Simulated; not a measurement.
# CuO (Tenorite): equation of state with r2SCAN

CuO (Tenorite):

```
Cu O
1.0
     2.34185   -1.71130    0.00000
     2.34185    1.71130    0.00000
    -0.85003    0.00000    5.05787
Cu O
2 2
Direct
  0.50000 0.00000 0.50000
  0.00000 0.50000 0.00000
  0.41840 0.58160 0.75000
  0.58160 0.41840 0.25000
```

```
Program             : unnamed code
Task                : equation of state
Functional          : r2SCAN
Potentials or basis : all-electron LAPW, scalar-relativistic
Basis error allowed : 0.002 eV/atom
k mesh              : 10 × 10 × 5
Occupations         : fermi-dirac, width 0.05 eV
Spin                : no spin polarisation
```

The equilibrium volume is 10.06 Å³/atom. The bulk modulus at fixed shape and positions is 188 GPa and the pressure derivative of the bulk modulus is 4.6.

Energy against volume, from the lowest point:
```
volume (Å³/atom)  energy (meV/atom)
           9.527              18.02
           9.730               6.45
           9.932               0.65
          10.135               0.00
          10.338               3.92
          10.540              11.97
          10.743              23.70
```

All runs of the series together: 5.7 min on 2 threads of Arm Neoverse V2 (shared host).

Caveat: the cell was scaled at fixed shape and fractional positions, which overstates the stiffness of a crystal with free parameters, most of all of layers and chains; the run has no spin polarisation.
